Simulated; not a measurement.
Crystal: TiPd.

```
Pd Ti
1.0
     3.18000    0.00000    0.00000
     0.00000    3.18000    0.00000
     0.00000    0.00000    3.18000
Pd Ti
1 1
Direct
  0.00000 0.00000 0.00000
  0.50000 0.50000 0.50000
```

Base run:

```yaml
Program: an electronic-structure code
Functional: BLYP
Potentials_or_basis: built-in PAW
Cutoff: "420 eV (not typed: the program's choice for these potentials)"
k_mesh: 8 × 8 × 8
Occupations: fermi-dirac, width 0.05 eV
Spin: no spin polarisation
```

Its results: band gap on the k mesh none (metal or under the smearing width); pressure 5.7 GPa.

Q: After a change of settings the same cell gave: band gap on the k mesh none (metal or under the smearing width); pressure -3.5 GPa. Which change was it?
A. functional from BLYP to r2SCAN; cutoff from 420 eV (not typed: the program's choice for these potentials) to 500 eV (not typed: the program's choice for these potentials)
B. functional from BLYP to RPBE
C. functional from BLYP to revPBE
D. functional from BLYP to PBEsol

A: A.

Caveats: the PAW data sets come from PBE, with cores solved anew for the run's functional, which leaves a small shift of forces and pressure.

Runs at the PBE level aren't shown here.

Wall-clock times with 2 atoms in the input: RPBE band structure, 0.59 s; PBEsol band structure, 0.61 s; revPBE band structure, 0.61 s; BLYP band structure, 0.63 s; r2SCAN band structure, 1.2 s. They ran on 2 threads of AMD EPYC 9R45 (Zen 5). This isn't a like-for-like benchmark. The hosts were shared, so the times are rough. The program was a development build.
